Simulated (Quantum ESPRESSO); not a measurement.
# ZrN (Fm-3m) in Quantum ESPRESSO: settings compared

The runs below take ZrN through phonon dispersion, Wannier functions, Hubbard U by linear response, with PBE, PBE+U.

Program: Quantum ESPRESSO 7.5. These are calculated values, not measurements. Logs are shortened: lines on timing, memory, paths and dates and some standing lists are left out, and cuts for length are marked.

**1. Starting point**

Symmetry: Fm-3m, No. 225, cubic system. Conventional cell: a = 4.600 Å, b = 4.600 Å, c = 4.600 Å, α = 90.00°, β = 90.00°, γ = 90.00°. Around Zr (site symmetry m-3m) lie 6 N at 2.30 Å. Around N (site symmetry m-3m) lie 6 Zr at 2.30 Å.

**2. Phonon dispersion, PBE**

Contents of pw.in:

```
&CONTROL
  calculation = 'scf'
  prefix = 'pwscf'
  outdir = './tmp'
  pseudo_dir = './pseudo'
  tprnfor = .true.
  tstress = .true.
  disk_io = 'low'
/
&SYSTEM
  ibrav = 0
  nat = 2
  ntyp = 2
  ecutwfc = 45
  ecutrho = 360
  nbnd = 15
  occupations = 'smearing'
  smearing = 'mv'
  degauss = 0.01469973
/
&ELECTRONS
  conv_thr = 4d-10
  electron_maxstep = 120
  mixing_beta = 0.5
/
ATOMIC_SPECIES
Zr    91.2240 zr_pbe_v1.uspp.F.UPF
N     14.0070 n_pbe_v1.2.uspp.F.UPF
CELL_PARAMETERS angstrom
   0.0000000000    2.3000000000    2.3000000000
   2.3000000000    0.0000000000    2.3000000000
   2.3000000000    2.3000000000    0.0000000000
ATOMIC_POSITIONS crystal
Zr     0.5000000000    0.5000000000    0.5000000000
N      0.0000000000    0.0000000000    0.0000000000
K_POINTS automatic
10 10 10 0 0 0
```

Contents of relax.in:

```
&CONTROL
  calculation = 'vc-relax'
  prefix = 'pwscf'
  outdir = './tmp'
  pseudo_dir = './pseudo'
  tprnfor = .true.
  tstress = .true.
  disk_io = 'low'
  nstep = 40
  forc_conv_thr = 0.0001
  etot_conv_thr = 1d-06
/
&SYSTEM
  ibrav = 0
  nat = 2
  ntyp = 2
  ecutwfc = 45
  ecutrho = 360
  nbnd = 15
  occupations = 'smearing'
  smearing = 'mv'
  degauss = 0.01469973
/
&ELECTRONS
  conv_thr = 4d-10
  electron_maxstep = 120
  mixing_beta = 0.5
/
&IONS
  ion_dynamics = 'bfgs'
/
&CELL
  cell_dynamics = 'bfgs'
  press = 0
  press_conv_thr = 0.2
/
ATOMIC_SPECIES
Zr    91.2240 zr_pbe_v1.uspp.F.UPF
N     14.0070 n_pbe_v1.2.uspp.F.UPF
CELL_PARAMETERS angstrom
   0.0000000000    2.3000000000    2.3000000000
   2.3000000000    0.0000000000    2.3000000000
   2.3000000000    2.3000000000    0.0000000000
ATOMIC_POSITIONS crystal
Zr     0.5000000000    0.5000000000    0.5000000000
N      0.0000000000    0.0000000000    0.0000000000
K_POINTS automatic
10 10 10 0 0 0
```

Contents of scf2.in:

```
&CONTROL
  calculation = 'scf'
  prefix = 'pwscf'
  outdir = './tmp'
  pseudo_dir = './pseudo'
  tprnfor = .true.
  tstress = .true.
  disk_io = 'low'
/
&SYSTEM
  ibrav = 0
  nat = 2
  ntyp = 2
  ecutwfc = 45
  ecutrho = 360
  nbnd = 15
  occupations = 'smearing'
  smearing = 'mv'
  degauss = 0.01469973
/
&ELECTRONS
  conv_thr = 1d-13
  electron_maxstep = 120
  mixing_beta = 0.5
  startingpot = 'file'
  startingwfc = 'file'
/
ATOMIC_SPECIES
Zr    91.2240 zr_pbe_v1.uspp.F.UPF
N     14.0070 n_pbe_v1.2.uspp.F.UPF
CELL_PARAMETERS angstrom
   0.0000000000    2.2970554580    2.2970554580
   2.2970554580    0.0000000000    2.2970554580
   2.2970554580    2.2970554580    0.0000000000
ATOMIC_POSITIONS crystal
Zr     0.5000000000    0.5000000000    0.5000000000
N      0.0000000000    0.0000000000    0.0000000000
K_POINTS automatic
10 10 10 0 0 0
```

Contents of ph.in:

```
phonon_bands of ZrN
&INPUTPH
  prefix = 'pwscf'
  outdir = './tmp'
  tr2_ph = 1d-16
  fildyn = 'dyn'
  niter_ph = 60
  alpha_mix(1) = 0.4
  ldisp = .true.
  nq1 = 2
  nq2 = 2
  nq3 = 2
/
```

Contents of q2r.in:

```
&INPUT
  fildyn = 'dyn'
  zasr = 'crystal'
  flfrc = 'fc'
/
```

Contents of matdyn.in:

```
&INPUT
  asr = 'crystal'
  flfrc = 'fc'
  flfrq = 'freq'
  q_in_cryst_coord = .true.
  flvec = ' '
/
80
 0.0000000000  0.0000000000  0.0000000000
 0.0454545455  0.0000000000  0.0454545455
 0.0909090909  0.0000000000  0.0909090909
 0.1363636364  0.0000000000  0.1363636364
 0.1818181818  0.0000000000  0.1818181818
 0.2272727273  0.0000000000  0.2272727273
 0.2727272727  0.0000000000  0.2727272727
 0.3181818182  0.0000000000  0.3181818182
 0.3636363636  0.0000000000  0.3636363636
 0.4090909091  0.0000000000  0.4090909091
 0.4545454545  0.0000000000  0.4545454545
 0.5000000000  0.0000000000  0.5000000000
 0.5000000000  0.0500000000  0.5500000000
 0.5000000000  0.1000000000  0.6000000000
 0.5000000000  0.1500000000  0.6500000000
 0.5000000000  0.2000000000  0.7000000000
 0.5000000000  0.2500000000  0.7500000000
 0.4687500000  0.2812500000  0.7500000000
 0.4375000000  0.3125000000  0.7500000000
 0.4062500000  0.3437500000  0.7500000000
 0.3750000000  0.3750000000  0.7500000000
 0.3461538462  0.3461538462  0.6923076923
 0.3173076923  0.3173076923  0.6346153846
 0.2884615385  0.2884615385  0.5769230769
 0.2596153846  0.2596153846  0.5192307692
 0.2307692308  0.2307692308  0.4615384615
 0.2019230769  0.2019230769  0.4038461538
 0.1730769231  0.1730769231  0.3461538462
 0.1442307692  0.1442307692  0.2884615385
 0.1153846154  0.1153846154  0.2307692308
 0.0865384615  0.0865384615  0.1730769231
 0.0576923077  0.0576923077  0.1153846154
 0.0288461538  0.0288461538  0.0576923077
 0.0000000000  0.0000000000  0.0000000000
 0.0454545455  0.0454545455  0.0454545455
 0.0909090909  0.0909090909  0.0909090909
 0.1363636364  0.1363636364  0.1363636364
 0.1818181818  0.1818181818  0.1818181818
 0.2272727273  0.2272727273  0.2272727273
 0.2727272727  0.2727272727  0.2727272727
 0.3181818182  0.3181818182  0.3181818182
 0.3636363636  0.3636363636  0.3636363636
 0.4090909091  0.4090909091  0.4090909091
 0.4545454545  0.4545454545  0.4545454545
 0.5000000000  0.5000000000  0.5000000000
 0.5178571429  0.4642857143  0.5178571429
 0.5357142857  0.4285714286  0.5357142857
 0.5535714286  0.3928571429  0.5535714286
 0.5714285714  0.3571428571  0.5714285714
 0.5892857143  0.3214285714  0.5892857143
 0.6071428571  0.2857142857  0.6071428571
 0.6250000000  0.2500000000  0.6250000000
 0.5937500000  0.2500000000  0.6562500000
 0.5625000000  0.2500000000  0.6875000000
 0.5312500000  0.2500000000  0.7187500000
 0.5000000000  0.2500000000  0.7500000000
 0.5000000000  0.2750000000  0.7250000000
 0.5000000000  0.3000000000  0.7000000000
 0.5000000000  0.3250000000  0.6750000000
 0.5000000000  0.3500000000  0.6500000000
 0.5000000000  0.3750000000  0.6250000000
 0.5000000000  0.4000000000  0.6000000000
 0.5000000000  0.4250000000  0.5750000000
 0.5000000000  0.4500000000  0.5500000000
 0.5000000000  0.4750000000  0.5250000000
 0.5000000000  0.5000000000  0.5000000000
 0.4861111111  0.4861111111  0.5277777778
 0.4722222222  0.4722222222  0.5555555556
 0.4583333333  0.4583333333  0.5833333333
 0.4444444444  0.4444444444  0.6111111111
 0.4305555556  0.4305555556  0.6388888889
 0.4166666667  0.4166666667  0.6666666667
 0.4027777778  0.4027777778  0.6944444444
 0.3888888889  0.3888888889  0.7222222222
 0.3750000000  0.3750000000  0.7500000000
 0.6250000000  0.2500000000  0.6250000000
 0.5937500000  0.1875000000  0.5937500000
 0.5625000000  0.1250000000  0.5625000000
 0.5312500000  0.0625000000  0.5312500000
 0.5000000000  0.0000000000  0.5000000000
```

Contents of matdyn_dos.in:

```
&INPUT
  asr = 'crystal'
  flfrc = 'fc'
  dos = .true.
  fldos = 'phdos'
  nk1 = 15
  nk2 = 15
  nk3 = 15
  deltaE = 2
  flvec = ' '
  flfrq = ' '
/
```

Potentials or basis: GBRV 1.5 PBE.

The run is started by

```console
$ OMP_NUM_THREADS=1 pw.x -in pw.in > pw.out
$ OMP_NUM_THREADS=1 pw.x -in relax.in > relax.out
$ OMP_NUM_THREADS=1 pw.x -in scf2.in > scf2.out
$ OMP_NUM_THREADS=1 ph.x -in ph.in > ph.out
$ OMP_NUM_THREADS=1 q2r.x -in q2r.in > q2r.out
$ OMP_NUM_THREADS=1 matdyn.x -in matdyn.in > matdyn.out
$ OMP_NUM_THREADS=1 matdyn.x -in matdyn_dos.in > matdyn_dos.out
```

pw.out:

```text
This program is part of the open-source Quantum ESPRESSO suite
     for quantum simulation of materials; please cite
[... 9 lines left out ...]
     --------------------
     sticks:   dense  smooth     PW     G-vecs:    dense   smooth      PW
     Sum         931     475    151                18907     6735    1243

     Using Slab Decomposition

     bravais-lattice index     =            0
     lattice parameter (alat)  =       6.1467  a.u.
     unit-cell volume          =     164.2140 (a.u.)^3
     number of atoms/cell      =            2
     number of atomic types    =            2
     number of electrons       =        17.00
     number of Kohn-Sham states=           15
     kinetic-energy cutoff     =      45.0000  Ry
     charge density cutoff     =     360.0000  Ry
     scf convergence threshold =      4.0E-10
     mixing beta               =       0.5000
     number of iterations used =            8  plain     mixing
     Exchange-correlation= SLA  PW   PBE  PBE
                           (   1   4   3   4   0   0   0)

     celldm(1)=   6.146696  celldm(2)=   0.000000  celldm(3)=   0.000000
     celldm(4)=   0.000000  celldm(5)=   0.000000  celldm(6)=   0.000000

     crystal axes: (cart. coord. in units of alat)
               a(1) = (   0.000000   0.707107   0.707107 )
               a(2) = (   0.707107   0.000000   0.707107 )
               a(3) = (   0.707107   0.707107   0.000000 )

     reciprocal axes: (cart. coord. in units 2 pi/alat)
               b(1) = ( -0.707107  0.707107  0.707107 )
               b(2) = (  0.707107 -0.707107  0.707107 )
               b(3) = (  0.707107  0.707107 -0.707107 )

     PseudoPot. # 1 for Zr read from file:
     zr_pbe_v1.uspp.F.UPF
     Pseudo is Ultrasoft + core correction, Zval = 12.0
     Generated by new atomic code, or converted to UPF format
     Using radial grid of  887 points,  6 beta functions with:
                l(1) =   0
                l(2) =   0
                l(3) =   1
                l(4) =   1
                l(5) =   2
                l(6) =   2
     Q(r) pseudized with  6 coefficients,  rinner =    1.200   1.200   1.200
                                                       1.200   1.200

     PseudoPot. # 2 for N  read from file:
     n_pbe_v1.2.uspp.F.UPF
     Pseudo is Ultrasoft + core correction, Zval =  5.0
     Generated by new atomic code, or converted to UPF format
     Using radial grid of  729 points,  4 beta functions with:
                l(1) =   0
                l(2) =   0
                l(3) =   1
                l(4) =   1
     Q(r) pseudized with  8 coefficients,  rinner =    0.900   0.900   0.900

     atomic species   valence    mass     pseudopotential
     Zr               12.00    91.22400     Zr( 1.00)
     N                 5.00    14.00700     N ( 1.00)

     48 Sym. Ops., with inversion, found

   Cartesian axes

     site n.     atom                  positions (alat units)
         1        Zr     tau(   1) = (   0.7071068   0.7071068   0.7071068  )
         2        N      tau(   2) = (   0.0000000   0.0000000   0.0000000  )

     number of k points=    47  Marzari-Vanderbilt smearing, width (Ry)=  0.0147
                       cart. coord. in units 2pi/alat
        k(    1) = (   0.0000000   0.0000000   0.0000000), wk =   0.0020000
        k(    2) = (   0.0707107   0.0707107  -0.0707107), wk =   0.0160000
        k(    3) = (   0.1414214   0.1414214  -0.1414214), wk =   0.0160000
        k(    4) = (   0.2121320   0.2121320  -0.2121320), wk =   0.0160000
        k(    5) = (   0.2828427   0.2828427  -0.2828427), wk =   0.0160000
        k(    6) = (  -0.3535534  -0.3535534   0.3535534), wk =   0.0080000
[... 39 lines left out ...]
        k(   46) = (  -0.0707107  -0.3535534   0.6363961), wk =   0.0480000
        k(   47) = (  -0.7071068   0.2828427   0.0000000), wk =   0.0240000

     Dense  grid:    18907 G-vectors     FFT dimensions: (  40,  40,  40)

     Smooth grid:     6735 G-vectors     FFT dimensions: (  27,  27,  27)

     Initial potential from superposition of free atoms

     starting charge      16.9978, renormalised to      17.0000

     negative rho (up, down):  5.876E-02 0.000E+00
     Starting wfcs are   17 randomized atomic wfcs

     Self-consistent Calculation

     iteration #  1     ecut=    45.00 Ry     beta= 0.50
     Davidson diagonalization with overlap
     ethr =  1.00E-02,  avg # of iterations =  3.3

     negative rho (up, down):  5.975E-02 0.000E+00

     total energy              =    -119.31297486 Ry
     estimated scf accuracy    <       0.59494722 Ry

     iteration #  2     ecut=    45.00 Ry     beta= 0.50
     Davidson diagonalization with overlap
     ethr =  3.50E-03,  avg # of iterations =  2.0
[... 78 lines left out ...]
     iteration # 11     ecut=    45.00 Ry     beta= 0.50
     Davidson diagonalization with overlap
     ethr =  2.42E-12,  avg # of iterations =  2.0

     negative rho (up, down):  6.133E-02 0.000E+00

     End of self-consistent calculation

          k = 0.0000 0.0000 0.0000 (   869 PWs)   bands (ev):

   -31.9781  -9.6107  -9.6107  -9.6107   1.4142  14.9896  14.9896  14.9896
    17.2506  17.2506  17.2506  19.2050  19.2050  20.4417  26.8068

          k = 0.0707 0.0707-0.0707 (   866 PWs)   bands (ev):

   -31.9654  -9.7291  -9.6196  -9.6196   1.6104  14.2065  14.4603  14.4603
    17.5064  17.5379  17.5379  19.9019  19.9019  21.0139  27.4603

          k = 0.1414 0.1414-0.1414 (   842 PWs)   bands (ev):
[... 131 lines left out ...]
   -31.8040 -10.4662  -9.9961  -9.9315   2.1027  12.8532  13.5182  14.1592
    15.2333  21.3953  21.8495  21.9396  22.6405  26.6186  27.9463

          k = 0.0000-0.5657 0.5657 (   842 PWs)   bands (ev):

   -31.8011 -10.4031 -10.1439  -9.8959   2.3316  12.6064  12.9443  13.5411
    16.2876  21.3356  21.5572  22.6170  22.7546  27.5729  27.8429

          k =-0.7071 0.0000 0.0000 (   846 PWs)   bands (ev):

   -31.7998 -10.5020  -9.9550  -9.9550   1.9609  13.0644  14.2081  14.4771
    14.4771  20.9678  22.1113  22.1113  22.5051  26.6124  27.3356

          k = 0.2828 0.1414 0.0000 (   845 PWs)   bands (ev):

   -31.9054 -10.1171  -9.7720  -9.6725   2.3577  11.8726  13.3621  13.7957
    16.8858  19.2828  19.7673  20.3590  21.9658  24.3678  30.0976

          k = 0.3536 0.2121-0.0707 (   841 PWs)   bands (ev):

   -31.8690 -10.3473  -9.8474  -9.7026   2.7561  11.2924  12.6654  13.2288
    17.4657  19.9210  20.6504  21.3974  23.2783  25.2835  30.3148

          k =-0.2828-0.4243 0.5657 (   832 PWs)   bands (ev):
[... 41 lines left out ...]
   -31.8037 -10.3964 -10.1049  -9.9290   2.4173  12.4605  12.9088  13.2486
    16.7526  20.6557  21.9177  22.2288  23.2685  27.4150  28.4416

          k = 0.0000-0.4243 0.5657 (   840 PWs)   bands (ev):

   -31.8051 -10.2869 -10.2738  -9.8775   2.6502  11.8513  12.8694  12.8763
    17.9622  19.7637  21.5935  22.5006  23.8552  28.6845  28.7413

          k =-0.7071 0.1414 0.0000 (   830 PWs)   bands (ev):

   -31.7996 -10.4518 -10.0094  -9.9759   2.1493  13.0001  13.4121  13.5912
    15.7841  21.3874  21.6473  22.1150  22.8092  27.1670  27.6095

          k =-0.1414-0.4243 0.7071 (   828 PWs)   bands (ev):

   -31.8104 -10.3800 -10.1104  -9.9016   2.6376  11.8964  12.7631  12.9749
    17.7422  19.9066  21.7470  22.0956  23.9686  27.5552  29.0866

          k =-0.0707-0.3536 0.6364 (   838 PWs)   bands (ev):

   -31.8034 -10.3253 -10.1857  -9.9416   2.6293  11.9584  12.8415  12.8729
    18.6863  18.7888  21.9245  22.4097  23.7001  28.6692  28.9351

          k =-0.7071 0.2828 0.0000 (   836 PWs)   bands (ev):

   -31.7993 -10.3183 -10.1494 -10.0093   2.4795  12.4239  12.9025  12.9766
    17.6366  19.6642  22.1209  22.1360  23.4007  28.5530  28.6521

     the Fermi energy is    17.6841 ev

!    total energy              =    -119.55138802 Ry
     estimated scf accuracy    <          3.4E-12 Ry
     smearing contrib. (-TS)   =      -0.00009317 Ry
     internal energy E=F+TS    =    -119.55129485 Ry

     The total energy is F=E-TS. E is the sum of the following terms:
     one-electron contribution =      -5.34345053 Ry
     hartree contribution      =      13.28343340 Ry
     xc contribution           =     -23.31128169 Ry
     ewald contribution        =    -104.17999603 Ry

     convergence has been achieved in  11 iterations

     negative rho (up, down):  6.133E-02 0.000E+00

     Forces acting on atoms (cartesian axes, Ry/au):

     atom    1 type  1   force =     0.00000000   -0.00000000   -0.00000000
     atom    2 type  2   force =     0.00000000    0.00000000   -0.00000000

     Total force =     0.000000     Total SCF correction =     0.000000

     Computing stress (Cartesian axis) and pressure

     negative rho (up, down):  6.133E-02 0.000E+00
          total   stress  (Ry/bohr**3)                   (kbar)     P=       -9.46
  -0.00006431  -0.00000000  -0.00000000           -9.46       -0.00       -0.00
  -0.00000000  -0.00006431   0.00000000           -0.00       -9.46        0.00
  -0.00000000  -0.00000000  -0.00006431           -0.00       -0.00       -9.46

=------------------------------------------------------------------------------=
   JOB DONE.
=------------------------------------------------------------------------------=
```

Wall time 15 min (1 thread of Arm Neoverse V1, shared host); peak memory 0.11 GiB.

What came out:

```
Free energy                            : -1626.5798 eV
Relaxed volume                         : 12.12 Å³/atom
Relaxed cell                           : a = 3.249 Å, b = 3.249 Å, c = 3.249 Å, α = 60.00°, β = 60.00°, γ = 60.00°
Space group after relaxing (to 0.05 Å) : Fm-3m (No. 225)
Pressure after relaxing                : 0.0 GPa
Band gap on the k mesh                 : none (metal or under the smearing width)
Highest phonon frequency               : 480 cm⁻¹
```

Step by step:
```csv
step,energy change (eV),largest force (eV/Å),pressure (GPa),volume (Å³)
1,0.0000,0.0000,-0.95,24.33
2,-0.0003,0.0000,0.24,24.22
3,-0.0003,0.0000,0.00,24.24
4,-0.0003,0.0000,0.00,24.24
```

Final structure:
```
Zr N
1.0
     0.00000    2.29706    2.29706
     2.29706    0.00000    2.29706
     2.29706    2.29706    0.00000
Zr N
1 1
Cartesian
  2.2971 2.2971 2.2971
  0.0000 0.0000 0.0000
```

Levels at points of the mesh, in eV from the Fermi level:
| k point | band 7 | band 8 | band 9 | band 10 | band 11 | band 12 |
| --- | --- | --- | --- | --- | --- | --- |
| (0.00, 0.00, 0.00) | -2.70 | -2.70 | -0.44 | -0.44 | -0.44 | 1.53 |
| (0.00, 0.00, -0.50) | -5.71 | -5.71 | 2.95 | 3.02 | 3.02 | 4.68 |
| (0.00, -0.50, -0.50) | -3.49 | -3.21 | -3.21 | 3.30 | 4.45 | 4.45 |

Phonon frequencies in cm⁻¹ (negative: imaginary):
| q point | frequencies |
| --- | --- |
| (0.000, 0.000, 0.000) | 0 0 0 468 468 468 |
| (0.318, 0.000, 0.318) | 157 157 211 445 474 474 |
| (0.500, 0.150, 0.650) | 196 200 218 454 470 470 |
| (0.346, 0.346, 0.692) | 188 199 203 463 464 474 |
| (0.144, 0.144, 0.288) | 98 120 138 461 470 474 |
| (0.091, 0.091, 0.091) | 48 48 55 467 468 468 |
| (0.409, 0.409, 0.409) | 148 148 184 456 479 479 |
| (0.589, 0.321, 0.589) | 182 191 203 460 468 475 |
| (0.500, 0.275, 0.725) | 199 202 204 463 464 470 |
| (0.500, 0.450, 0.550) | 157 158 193 456 478 479 |
| (0.431, 0.431, 0.639) | 174 179 200 458 472 477 |
| (0.562, 0.125, 0.562) | 196 199 226 447 469 472 |

Phonon frequencies at the corners of the path (cm⁻¹, interpolated; i marks imaginary ones):
```csv
point,frequencies
Γ,0 0 0 468 468 468
X,197 197 232 443 471 471
W,202 203 203 464 464 470
K,191 202 210 458 466 474
L,153 153 192 456 480 480
U,191 202 210 458 466 474
```

(Continued in part 2 of 3.)
